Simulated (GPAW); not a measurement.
Runs of GPAW 26.7.0 on Ni3Pt. Symmetry: Pm-3m, No. 221, cubic system. The conventional cell has a = 3.625 Å, b = 3.625 Å, c = 3.625 Å, α = 90.00°, β = 90.00°, γ = 90.00°. Pt (site symmetry m-3m) has 12 Ni at 2.56 Å as nearest neighbours. Around Ni (site symmetry 4/mmm) lie 4 Pt at 2.56 Å and 8 Ni at 2.56 Å. The cell comes from a database or a generator and needn't be the stable form of this composition.

```csv
task,level,U,cell,k mesh,optimizer,fmax,max steps,convergence,band path,gap on the mesh (eV),pressure (GPa),moment (μB),relaxed volume (Å³/atom)
relaxation of cell and atoms,PBEsol+D3(BJ)+ATM,-,relaxed,5 × 5 × 5,BFGS,0.02 eV/Å,60,density=1e-05 forces=0.0001,-,none,0.3,2.61,11.56
relaxation of cell and atoms,PBEsol+D4,-,relaxed,5 × 5 × 5,BFGS,0.02 eV/Å,60,density=1e-05 forces=0.0001,-,none,0.2,(d),11.61
band structure,PBEsol+U,Ni d U = 2 eV,as given,6 × 6 × 6,-,-,-,-,"GXMGRX,MR",-,-2.8,2.89,-
band structure,PBEsol+U,Ni d U = 6 eV,as given,6 × 6 × 6,-,-,-,-,"GXMGRX,MR",-,(a),2.98,-
band structure,PBEsol+U,Ni d U = 8 eV,as given,6 × 6 × 6,-,-,-,-,"GXMGRX,MR",-,14.6,3.04,-
band structure,PBEsol+U,Ni d U = 1 eV,as given,6 × 6 × 6,-,-,-,-,"GXMGRX,MR",-,-2.6,2.82,-
band structure,PBEsol,-,as given,6 × 6 × 6,-,-,-,-,"GXMGRX,MR",-,-2.5,2.52,-
relaxation of cell and atoms,PBEsol+D3(BJ),-,relaxed,5 × 5 × 5,BFGS,0.02 eV/Å,60,density=1e-05 forces=0.0001,-,none,0.0,(c),(b)
```

Alike in all rows: potentials or basis PAW data sets generated in the run's folder for this functional, pw; spin collinear, ferromagnetic start; cutoff (eV) 600; smearing fermi-dirac 0.05 eV.

Q: Estimate the missing entries.

A: (a) 10.9; (b) 11.47; (c) 2.58; (d) 2.63.

Caveats: the stock nickel data set gives pressures a few GPa off other programs; spin-orbit coupling is left out, which moves the levels of the heavy elements (some runs); the U is typed as a test and isn't derived for this compound (some runs); each step starts from the last one's moments, so a moment once lost doesn't come back (some runs); the real-space grid changes only in steps as the cell moves (some runs); pairwise dispersion overbinds metals, which lowers pressure and volume (some runs).

A k mesh can miss the band edges, and the runs leave out spin-orbit coupling on Pt.

A gap of «none» marks a metal or a gap under the smearing width.

Run times: 8 timed runs behind this (inputs of 4 atoms) needed 1.7 to 3.3 min of wall time each (median 2.4 min), on one thread of AMD EPYC 7R43 (Zen 3) or AMD EPYC 9R45 (Zen 5). For example: PBEsol+D4 cell relaxation, 1.8 min; PBEsol+D3(BJ) cell relaxation, 2.1 min; PBEsol band structure, 2.3 min; PBEsol+U band structure (4 runs), 2.4 to 3.3 min each. The times give a sense of scale, and aren't a controlled comparison. The hosts were shared with other jobs.
